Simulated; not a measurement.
Debugging a check of PAW against all-electron LAPW of ZrOs, space group Pm-3m (the DFT code, driven from Python).

Script `paw_lapw.py`:
```python
'''Checking the PAW result for ZrOs with LAPW.'''

import dft as az
import numpy as np


def count_gap(report):
    # lowest empty less highest filled band, counting bands; zero where they overlap
    return max(report.get('gap_by_band_count_ev') or 0.0, 0.0)

system = (
    az.Lattice.cubic(3.263)
    .space_group(221)
    .atom('Zr', (0.5, 0.5, 0.5))
    .atom('Os', (0.0, 0.0, 0.0))
)

calc = (
    system.calculation()
    .functional('lda')
    .kpoints(mesh=(10, 10, 10))  # sampling of the Brillouin zone
    .occupations('Fermi-Dirac')
    .scf(max_iterations=2)
    .stress()
    .forces()  # eV per angstrom
    .band_table()  # levels at the mesh points
)
variants = {
    'PAW': calc.pseudopotentials('paw'),
    'LAPW': calc.pseudopotentials('all_electron', lapw=True),
}
# totals differ by the cores that each treatment holds, so compare what does not depend on them
rows = []
for label, variant in variants.items():
    summary = variant.run(threads=1).report
    levels = np.array(summary['eigenvalues_ev'][0]) - summary['fermi_energy_ev']
    print(label, 'levels at the first k-point near E_F:', np.round(levels[np.abs(levels) < 5], 3))
    rows.append((label, summary['n_electrons'], np.trace(summary['stress_gpa']) / 3, count_gap(summary)))
print('     treatment  electrons in bands           P GPa  gap by band count eV')
for row in rows:
    print(f'{str(row[0]):>14s}  {row[1]:18.1f}  {row[2]:14.3f}  {row[3]:20.3f}')
```

```console
$ python paw_lapw.py
DeckWarning: basis.ecutwfc = 420 eV, auto-derived from the records' recommended cutoffs: set by Zr (normal level)
Traceback (most recent call last):
  File "paw_lapw.py", line 35, in <module>
    summary = variant.run(threads=1).report
              ~~~~~~~~~~~^^^^^^^^^^^
  ...
dft.NonConvergedError: did not converge after 2 iterations: dr2 = 6.75e-3 (threshold 1.00e-7), under the density mixer `msr1`, which `scf.mixing.algorithm: auto` chose by the deck's other keys (type `scf.mixing.algorithm: msr1` to keep it); raise `scf.max_iter`, which need not help a stalled SCF, or adjust the mixing (`scf.mixing`) or, under a smearing, its width (`scf.occupations.width`, in either direction: another width is another result); this SCF holds its density and magnetisation to the symmetry operations that it keeps, and cannot end on a state that breaks one of them: if the state sought breaks one, re-run with `crystal.symmetry.detect: false`, without `crystal.symmetry.time_reversal: true`, on a non-collinear deck whose state breaks time reversal, with `crystal.symmetry.time_reversal: false` beside it (there exact exchange or a DFT+U term alone can polarise the run; a magnetic state wants starting moments), where the deck allows it (that run may end on another state, and need not converge either) — the other mixer that `auto` picks from is left to try (`scf.mixing.algorithm: broyden`); it can need more iterations, either can converge an SCF that the other leaves [...]
```
(Warnings from the package without file and line, shortened; library frames cut from the traceback.)

What is wrong, and how is it mended?

The fault: the SCF is allowed too few iterations. The correction:

```diff
--- before
+++ after
@@ -22,3 +22,2 @@
     .occupations('Fermi-Dirac')
-    .scf(max_iterations=2)
     .stress()
```

After the fix:

`python paw_lapw.py` gives:
```text
DeckWarning: basis.ecutwfc = 420 eV, auto-derived from the records' recommended cutoffs: set by Zr (normal level)
PAW levels at the first k-point near E_F: [-1.583 -1.583 -1.583  2.117  2.117]
LAPW levels at the first k-point near E_F: [-1.584 -1.584 -1.584  2.118  2.118]
     treatment  electrons in bands           P GPa  gap by band count eV
           PAW                28.0          -7.692                 0.000
          LAPW                70.0          -7.669                 0.000
```
(Warnings from the package without file and line.)

Reading the output:
- The computed bands are complete only to about 1.0 eV above the Fermi level.
- A gap by band count of zero or less means overlapping bands, a metal.
- At these settings the cell as given stands under about -8 GPa, so it isn't at this functional's equilibrium volume.
- The starting cell is as deposited in a crystallographic database; the results hold for this polymorph, which needn't be the stable one.
- Levels are Kohn-Sham eigenvalues on this mesh, without spin-orbit coupling.
- Pressure is positive in compression; the treatments may keep other shells as core, so totals and counts of electrons can differ.
- Wall time of the script: 30 s on 1 thread of Intel(R) Xeon(R) Processor @ 2.30GHz (shared host), peak memory 0.73 GiB.
